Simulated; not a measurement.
input.yaml

```yaml
crystal:
  lattice:
    - [0.0, 2.776478, 2.776478]
    - [2.776478, 0.0, 2.776478]
    - [2.776478, 2.776478, 0.0]
  atoms:
    - { symbol: Cu, position: [0.75, 0.75, 0.75] }
    - { symbol: Cu, position: [0.2203797401, 0.2899643001, 0.2308498393] }
    - { symbol: S, position: [0.0, 0.0, 0.0] }
basis:
  ecutwfc: 420
kpoints:
  mp_grid: { grid: [12, 12, 12] }
hamiltonian:
  xc: pbesol
scf:
  occupations: { method: gaussian, width: 0.1 }
output:
  forces: true
  stress: true
  eigenvalues: true
```

It can be run as
```bash
dft run input.yaml --threads 1 --pin off --backend cpu --events-out ev --progress --plain --runs-dir out  # memory cap (--max-ram) not shown
```

The calculation used DFT PBEsol, scalar-relativistic, plane waves, PAW.

Part of what the program printed, abridged (iterations and final results):

```
SCF iter   1: F=—  HF=-14062.654835 eV  |F-HF|=—  |Δ(HF+E_count)|=         —  Δρ=1.48e-2  dr2=5.78e-2  ethr=1.77e-3  ⟨swp⟩=5.0  Hψ=96530  notcnv=0
SCF iter   2: F=—  HF=-14062.646809 eV  |F-HF|=—  |Δ(HF+E_count)|=   8.03e-3  Δρ=7.85e-3  dr2=2.12e-2  ethr=1.31e-4  ⟨swp⟩=2.3  Hψ=46796  notcnv=0  defer=836
SCF iter   3: F=—  HF=-14062.640506 eV  |F-HF|=—  |Δ(HF+E_count)|=   6.30e-3  Δρ=3.65e-3  dr2=6.08e-3  ethr=4.82e-5  ⟨swp⟩=2.0  Hψ=35056  notcnv=0  defer=836
SCF iter   4: F=—  HF=-14062.638908 eV  |F-HF|=—  |Δ(HF+E_count)|=   1.60e-3  Δρ=7.62e-4  dr2=4.23e-4  ethr=1.38e-5  ⟨swp⟩=2.0  Hψ=31241  notcnv=0  defer=836
SCF iter   5: F=—  HF=-14062.639004 eV  |F-HF|=—  |Δ(HF+E_count)|=   9.58e-5  Δρ=1.42e-3  dr2=5.56e-4  ethr=9.61e-7  ⟨swp⟩=2.0  Hψ=33813  notcnv=0  defer=836
SCF iter   6: F=—  HF=-14062.638903 eV  |F-HF|=—  |Δ(HF+E_count)|=   1.00e-4  Δρ=4.76e-4  dr2=6.95e-5  ethr=9.61e-7  ⟨swp⟩=2.2  Hψ=34570  notcnv=0  defer=836
SCF iter   7: F=—  HF=-14062.638878 eV  |F-HF|=—  |Δ(HF+E_count)|=   2.53e-5  Δρ=1.76e-4  dr2=1.17e-5  ethr=1.58e-7  ⟨swp⟩=2.0  Hψ=30907  notcnv=0  defer=836
SCF iter   8: F=—  HF=-14062.638880 eV  |F-HF|=—  |Δ(HF+E_count)|=   1.98e-6  Δρ=4.50e-5  dr2=9.11e-7  ethr=2.66e-8  ⟨swp⟩=2.5  Hψ=34261  notcnv=0  defer=836
SCF iter   9: F=-14062.638880 eV  HF=-14062.638880 eV  |F-HF|=1.52e-8  |Δ(HF+E_count)|=   1.42e-8  Δρ=1.30e-5  dr2=3.36e-8  ethr=2.27e-10  ⟨swp⟩=6.9  Hψ=109018  notcnv=0
SCF 1 converged in 9 iterations: F = -14062.638880 eV  dr2 = 3.36e-8
SCF converged after 9 iterations
Free energy (F): -14062.638880 eV
Harris-Foulkes:  -14062.638880 eV  (|F-HF|=1.52e-8)
Internal energy: -14062.638636 eV  (E = F + TS)
E sigma→0 (E₀):  -14062.638758 eV
Entropy (-TS):   -0.000244 eV (-0.081 meV/atom)
Fermi energy:    12.922003 eV
--- Per-component energies (eV) ---
  E_band       = -836.899980
  E_kinetic    = 709.030591
  E_local      = -9843.291452  (includes V_loc(G=0)·N_el)
  E_nonlocal   = 831.518722
  E_hartree    = 4358.304864
  E_xc         = -272.212484
  E_vxc        = -315.662141  (∫ρ·V_xc dr)
  E_paw        = -3853.838101  (= ΣΔE_a)
  E_vpaw       = -935.092384  (= ΣTr[D̂ρ^β])
  E_aug_tail   = 0.000493  (compensation charges beyond the density's cutoff)
  E_ewald      = -5992.625623
  E_core_change = 0.474354  (= ΣΔE_core)
  E_smearing   = -0.000244  (= −TS)
--- Forces (eV/Å), atoms counted from 1 ---
  atom   1  Cu     0.06736731    -0.18638150     0.02902986
  atom   2  Cu    -0.12729733     0.19367017    -0.12167038
  atom   3  S      0.05992879    -0.00728476     0.09264058
--- Stress (GPa, compression-positive) ---
       -4.086812      -0.640174       1.407126
       -0.640174      -3.829899      -0.772863
        1.407126      -0.772863      -4.123675
  P = ⅓ Tr σ = -4.0135 GPa (-40.135 kbar)
--- Band table (eV; the first three rows and the last of 868) ---
  k-point 0: bands = ["-99.3651", "-99.3149", "-56.9654", "-56.9122", "-56.8878", "-56.8838", "-56.8663", "-56.8542", "-2.5746", "6.8990", "7.1051", "7.2465", "9.0356", "9.0390", "10.4527", "10.5107", "10.5189", "10.9658", "10.9705", "11.9083", "12.7947", "12.8927", "12.9401", "16.0906", "16.1261", "16.2333", "21.5449"]
  k-point 1: bands = ["-99.3651", "-99.3149", "-56.9654", "-56.9121", "-56.8877", "-56.8838", "-56.8664", "-56.8544", "-2.5241", "6.8955", "7.0197", "7.2143", "9.0579", "9.0614", "10.4352", "10.4686", "10.4947", "10.9183", "10.9220", "11.8301", "12.7302", "12.8134", "13.0337", "16.0640", "16.2870", "16.3669", "21.7855"]
  k-point 2: bands = ["-99.3650", "-99.3149", "-56.9652", "-56.9119", "-56.8874", "-56.8838", "-56.8667", "-56.8548", "-2.3807", "6.6144", "6.9843", "7.2221", "9.1183", "9.1356", "10.3433", "10.3823", "10.4266", "10.7723", "10.8055", "11.5486", "12.6103", "12.6729", "13.2028", "16.1120", "16.7019", "16.7716", "21.2323"]
  k-point 867: bands = ["-99.3649", "-99.3150", "-56.9647", "-56.9109", "-56.8856", "-56.8843", "-56.8683", "-56.8566", "-1.6641", "5.0588", "7.2897", "7.4066", "9.6526", "9.7174", "9.8642", "9.9206", "9.9589", "10.0563", "10.2162", "10.2469", "12.2004", "12.3833", "13.4239", "17.1129", "17.6430", "18.7922", "21.4509"]
```

The run converged.

The PBEsol single point behind this (3 atoms in its input) took 45 s of wall time on one thread (processor not recorded). The program was a development build.
